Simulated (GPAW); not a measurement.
The system is Mo.

```
CELL_PARAMETERS angstrom
-1.58381 1.58381 1.58381
1.58381 -1.58381 1.58381
1.58381 1.58381 -1.58381
ATOMIC_POSITIONS crystal
Mo 0.00000 0.00000 0.00000
```

| Item | Value |
| --- | --- |
| Program | GPAW 26.7.0 |
| Task | relaxation of cell and atoms |
| Functional | PBEsol |
| Potentials or basis | PAW data sets generated in the run's folder for this functional |
| Cutoff | 600 eV |
| Basis | pw |
| k mesh | 12 × 12 × 12 |
| Occupations | fermi-dirac, width 0.05 eV |
| Spin | no spin polarisation |

At the start: pressure -10.0 GPa; volume 15.89 Å³/atom.

Task: How do energy, volume and symmetry change on relaxing?

Result: Over 3 steps the energy falls by 19.1 meV/atom and the volume is 15.29 Å³/atom (-3.8 %); space group Im-3m (No. 229, to 0.05 Å).

The path:
```csv
step,energy change (eV),largest force (eV/Å),pressure (GPa),volume (Å³)
1,0.0000,0.0000,-9.96,15.89
2,-0.0189,0.0000,1.08,15.23
3,-0.0191,0.0000,-0.05,15.29
```

Final structure:
```yaml
crystal:
  lattice:
    - [-1.56368, 1.56368, 1.56368]
    - [1.56368, -1.56368, 1.56368]
    - [1.56368, 1.56368, -1.56368]
  atoms:
    - { symbol: Mo, position: [0.00000, 0.00000, 0.00000] }
```

Caveat: the real-space grid changes only in steps as the cell moves.

Cost: the PBEsol cell relaxation behind this took 39 s of wall time on one thread of Intel Xeon Platinum 8259CL (Skylake/Cascade Lake). The host was shared, so the time is rough.
